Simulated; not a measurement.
A plane-wave DFT run (scalar-relativistic PAW potentials unless the input names others): input and command.

```yaml
crystal:
  lattice:
    - [3.9646476431, 0.0, 0.0]
    - [-1.9823238216, 3.433485576, 0.0]
    - [0.0, 0.0, 10.0264312736]
  atoms:
    - { symbol: Ca, position: [0.3333333333, 0.6666666667, 0.2922803048] }
    - { symbol: Ca, position: [0.6666666667, 0.3333333333, 0.7922803048] }
    - { symbol: Ge, position: [0.3333333333, 0.6666666667, 0.6051597759] }
    - { symbol: Ge, position: [0.6666666667, 0.3333333333, 0.1051597759] }
    - { symbol: Ge, position: [0.0, 0.0, -0.0004310805] }
    - { symbol: Ge, position: [0.0, 0.0, 0.4995689195] }
basis:
  ecutwfc: 500
kpoints:
  mp_grid: { grid: [12, 12, 4] }
hamiltonian:
  xc: r2scan
  dispersion: d4
scf:
  occupations: { method: gaussian, width: 0.1 }
  mixing: { preconditioner: none }
output:
  forces: true
  eigenvalues: true
  stress: true
```

```bash
dft run input.yaml --threads 1 --pin off --max-ram 2560MiB --backend cpu --events-out ev --progress --plain --runs-dir out
```

Abridged log:
```
Basis set: ecut = 500 eV, 3499 PW (Γ), exchange–correlation on 120×120×300 points (64 copies of the dense FFT grid, shifted against one another)
Bands: 46, of which v1, the nominal top of the filled ones, is band 38 counted from 1 (37 counted from 0)
Symmetry: 12 space group operations
k-points: 57 of 576 (time reversal used)
SCF iter   1: F=—  HF=-20858.692670 eV  |F-HF|=—  |Δ(HF+E_count)|=         —  Δρ=6.81e-3  dr2=6.61e-2  dr2_τ=1.59e-2  ethr=1.77e-3  ⟨swp⟩=9.1  Hψ=11155  notcnv=0
SCF iter   2: F=—  HF=-20858.806967 eV  |F-HF|=—  |Δ(HF+E_count)|=   1.14e-1  Δρ=2.29e-3  dr2=6.45e-3  dr2_τ=5.37e-4  ethr=8.69e-5  ⟨swp⟩=2.7  Hψ=5625  notcnv=0  defer=136
SCF iter   3: F=—  HF=-20858.807274 eV  |F-HF|=—  |Δ(HF+E_count)|=   3.07e-4  Δρ=1.23e-3  dr2=1.33e-3  dr2_τ=4.59e-5  ethr=8.49e-6  ⟨swp⟩=2.0  Hψ=4540  notcnv=0  defer=136
SCF iter   4: F=—  HF=-20858.807668 eV  |F-HF|=—  |Δ(HF+E_count)|=   3.93e-4  Δρ=5.64e-4  dr2=3.22e-4  dr2_τ=1.37e-5  ethr=1.74e-6  ⟨swp⟩=2.0  Hψ=2955  notcnv=0  defer=136
SCF iter   5: F=—  HF=-20858.807689 eV  |F-HF|=—  |Δ(HF+E_count)|=   2.16e-5  Δρ=1.26e-4  dr2=1.56e-5  dr2_τ=8.06e-7  ethr=4.24e-7  ⟨swp⟩=2.0  Hψ=3013  notcnv=0  defer=136
SCF iter   6: F=—  HF=-20858.807740 eV  |F-HF|=—  |Δ(HF+E_count)|=   5.08e-5  Δρ=2.65e-5  dr2=1.26e-6  dr2_τ=2.56e-8  ethr=2.06e-8  ⟨swp⟩=2.0  Hψ=3497  notcnv=0  defer=136
SCF iter   7: F=-20858.807740 eV  HF=-20858.807740 eV  |F-HF|=2.03e-8  |Δ(HF+E_count)|=   3.39e-8  Δρ=7.79e-6  dr2=8.20e-8  dr2_τ=4.07e-9  ethr=1.32e-10  ⟨swp⟩=9.0  Hψ=13496  notcnv=0
SCF 1 converged in 7 iterations: F = -20858.807740 eV  dr2 = 8.20e-8
SCF converged after 7 iterations
Free energy (F): -20858.807740 eV
Harris-Foulkes:  -20858.807740 eV  (|F-HF|=2.03e-8)
Internal energy: -20858.805195 eV  (E = F + TS)
E sigma→0 (E₀):  -20858.806467 eV
Entropy (-TS):   -0.002545 eV (-0.424 meV/atom)
Fermi energy:    9.821019 eV
  E_disp       = -0.525219  (pairwise vdW)
--- Forces (eV/Å), atoms counted from 1 ---
  atom   1  Ca     0.00000000     0.00000000    -0.00093193
  atom   2  Ca     0.00000000     0.00000000    -0.00093193
  atom   3  Ge     0.00000000     0.00000000     0.00498207
  atom   4  Ge     0.00000000     0.00000000     0.00498207
  atom   5  Ge     0.00000000     0.00000000    -0.00391736
  atom   6  Ge     0.00000000     0.00000000    -0.00391736
--- Stress (GPa, compression-positive) ---
        1.231746       0.000000       0.000000
        0.000000       1.231746       0.000000
        0.000000       0.000000       1.240528
  P = ⅓ Tr σ = 1.2347 GPa (12.347 kbar)
```

Apart from outputs, empty bands and the relaxation, which only the reference makes, the input differs from a reference run on usual settings in scf.mixing.preconditioner: not typed → "none"; hamiltonian.dispersion: not typed → "d4". The reference, at the same geometry, ended its own course with pressure 1.82 GPa, largest force 0.004 eV/Å, no gap on the mesh. This run converged in 7 SCF iterations with an energy at zero smearing 87.54 meV/atom below the reference's (the Hamiltonian itself differs), pressure 1.23 GPa, largest force 0.005 eV/Å, no gap on the mesh.

Time: 53 s on 1 thread of Arm Neoverse V2, with other jobs on the host, peak memory 0.74 GiB.